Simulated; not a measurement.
**GaN: random displacements**

All numbers below come from DFT r2SCAN, scalar-relativistic, plane waves, PAW. The runs took a 500 eV cutoff, a Γ-centred 12×12×6 mesh and Gaussian smearing (0.05 eV). No spin polarisation. Energies are free energies at this smearing, counted from the undisturbed cell; pressure is positive in compression.

The undisturbed cell (as given, not relaxed at this level):

```
CELL_PARAMETERS angstrom
3.18000 0.00000 0.00000
-1.59000 2.75396 0.00000
0.00000 0.00000 5.16600
ATOMIC_POSITIONS crystal
Ga 0.33333 0.66667 0.00000
Ga 0.66667 0.33333 0.50000
N 0.33333 0.66667 0.37500
N 0.66667 0.33333 0.87500
```

The atoms are displaced (Å, in the unstrained cell):

```
atom ux uy uz
 Ga1   0.008   0.026  -0.020
 Ga2  -0.050  -0.039   0.034
  N3   0.053   0.016  -0.007
  N4  -0.012  -0.002  -0.007
```

Strain (Voigt, engineering shear): (-0.0403, 0.0656, -0.0715, -0.0185, 0.0037, 0.0265).

Question: What are the energy change, the stress and the forces?

Answer: ΔE = 211.8 meV/atom; stress (xx, yy, zz, yz, xz, xy; compression positive) (16.48, -13.19, 50.37, 2.89, 1.29, -8.12) GPa; gap on the mesh 2.31 eV.
| atom | Fx (eV/Å) | Fy | Fz |
| --- | --- | --- | --- |
| Ga1 | -0.63 | 0.51 | -0.98 |
| Ga2 | 1.24 | -0.25 | -3.20 |
| N3 | -1.33 | 0.45 | 1.65 |
| N4 | 0.72 | -0.72 | 2.53 |

Cost: 1 run of about 0.61 core-minutes, on Intel Xeon 6975P-C (Granite Rapids) (shared hosts).